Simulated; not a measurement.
## ScGa: what symmetry allows forces and stress to be

```yaml
crystal:
  lattice:
    - [2.01100, -5.10250, 0.00000]
    - [2.01100, 5.10250, 0.00000]
    - [0.00000, 0.00000, 3.89500]
  atoms:
    - { symbol: Sc, position: [0.86200, 0.13800, 0.75000] }
    - { symbol: Sc, position: [0.13800, 0.86200, 0.25000] }
    - { symbol: Ga, position: [0.58300, 0.41700, 0.75000] }
    - { symbol: Ga, position: [0.42819, 0.59419, 0.25000] }
```

Level of theory: DFT PBEsol, scalar-relativistic, plane waves, PAW.

Settings: cutoff 420 eV, Γ-centred mesh 10×10×10 on the computed 4-atom cell, Gaussian smearing of 0.10 eV; no spin polarisation.

This distorted cell has space group Pm, with 2 operations.

Without a calculation: in which directions can each atom feel a force?

A force must be left unchanged by every operation that keeps its atom in place, so it lies in the space that those operations leave fixed. Atoms that the group maps onto each other feel forces of one size.
| atom | site symmetry | operations at the site | equivalent to atom | allowed force (Cartesian) |
| --- | --- | --- | --- | --- |
| Sc1 | m | 2 | 1 | in the plane normal to (0.00, 0.00, 1.00) |
| Sc2 | m | 2 | 2 | in the plane normal to (0.00, 0.00, 1.00) |
| Ga3 | m | 2 | 3 | in the plane normal to (0.00, 0.00, 1.00) |
| Ga4 | m | 2 | 4 | in the plane normal to (0.00, 0.00, 1.00) |

That leaves 8 independent force components of 12, tied by 2 conditions that the forces sum to zero, so 6 remain. A relaxation in this cell that keeps the symmetry moves the atoms in these directions alone.

And the stress tensor?

It must be invariant under the point group, which leaves 4 independent components: yz, xz vanish.

Do the computed values obey this?

Yes. Forces (eV/Å):
```
Sc1  0.146 -0.005  0.000
Sc2  0.021  0.006  0.000
Ga3  0.018  0.192  0.000
Ga4 -0.185 -0.192  0.000
```

Stress (GPa, compression positive, xx yy zz yz xz xy): -2.10 -2.22 -2.91 0.00 0.00 0.00. The program imposes the same operations on density, forces and stress, so this confirms the analysis and is no independent test of the calculation.

Run time: the PBEsol single point behind this (4 atoms in its input) took 3.5 min of wall time on one thread (processor not recorded). Command: `dft run input.yaml --threads 1 --pin off --max-ram 1331MiB --backend cpu --events-out ev --progress --plain --runs-dir out`. The program was a development build.
